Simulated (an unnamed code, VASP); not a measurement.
Given: the input of a run of the unnamed code on GaAs.

Contents of input.yaml:

```yaml
crystal:
  lattice:
    - [2.675063, 0.0, 0.0]
    - [0.0, 5.269478, 0.0]
    - [0.0, 0.0, 2.8221]
  atoms:
    - { symbol: As, position: [0.0, 0.0, 0.000613] }
    - { symbol: Ga, position: [0.0, 0.5, 0.649387] }
hamiltonian:
  xc: pbe
  pseudopotentials: { kind: paw }
kpoints:
  mp_grid: { grid: [10, 5, 9] }
scf:
  occupations: { method: fermi_dirac, width: 0.05 }
output:
  forces: true
  stress: true
  eigenvalues: true
```

Potentials or basis: unnamed-code PAW.

The run is started by

```bash
$ dft run input.yaml --threads 2 --pin off --max-ram 5120MiB --backend cpu --events-out ev --progress --plain --runs-dir out
```

Q: Translate it to VASP 6.6.1. Potentials there: VASP PAW PBE potentials, release 64 (As, Ga_d).

A: As run (the cutoff follows the program's own potentials):

The input INCAR:

```
SYSTEM = GaAs
ALGO     = Normal         ! electronic algorithm
EDIFF    = 1E-7           ! SCF threshold, eV
ENCUT    = 520            ! plane-wave cutoff, eV
GGA      = PE             ! functional
ISIF     = 2              ! what is computed and relaxed
ISMEAR   = -1             ! smearing method
LASPH    = .TRUE.         ! aspherical terms in the spheres
LCHARG   = .TRUE.         ! write CHGCAR
LELF     = .TRUE.         ! ELF
LREAL    = .FALSE.        ! projectors in reciprocal space
LVHAR    = .TRUE.       
LWAVE    = .FALSE.        ! write WAVECAR
NBANDS   = 16             ! bands
NELM     = 80             ! most SCF steps
PREC     = Accurate       ! precision mode
SIGMA    = 0.05           ! smearing width, eV
```

The input KPOINTS:

```
k-points
0
G
  10 5 9
  0 0 0
```

File POSCAR:

```
GaAs
1.0
    2.6750630000      0.0000000000      0.0000000000
    0.0000000000      5.2694780000      0.0000000000
    0.0000000000      0.0000000000      2.8221000000
As Ga
1 1
Direct
    0.0000000000      0.0000000000      0.0006130000
    0.0000000000      0.5000000000      0.6493870000
```

Potentials or basis: VASP PAW PBE potentials, release 64 (As, Ga_d).

Run with:

```sh
$ cat potpaw_PBE.64/As/POTCAR potpaw_PBE.64/Ga_d/POTCAR > POTCAR
$ mpirun -np 1 vasp_std > vasp.out
```

Both were run:

|  | VASP | unnamed code | unnamed code less VASP |
| --- | --- | --- | --- |
| gap on the k mesh at the Fermi level (eV) | none | none | - |
| pressure (GPa) | 0.1 | -0.1 | -0.13 |
| largest component of the traceless stress (GPa) | 1.37 | 1.41 | +0.038 |
| rms of the force components (eV/Å) | 0.034 | 0.035 | +0.0014 |

Atom by atom the forces differ by 0.001 eV/Å (rms over components). A gap of «none» marks a metal or a gap that the smearing closes. The functional is the same, so the differences come from potentials, cutoffs and numerics. The two sets of potentials don't hold the same shells in valence.

How long it took:

|  | unnamed code | VASP |
| --- | --- | --- |
| wall time | 3 s | not given |
| run on | 2 threads | 1 core |
| processor | Arm Neoverse V2 | Intel Xeon 6975P-C (Granite Rapids) |
| launch command | `dft run input.yaml --threads 2 --pin off --max-ram 5120MiB --backend cpu --events-out ev --progress --plain --runs-dir out` | `mpirun -np 1 vasp_std > vasp.out` |

Each time is that of a single run on a host shared with other jobs, which can slow it. A time includes anything else that the run computed. The unnamed code was a development build.
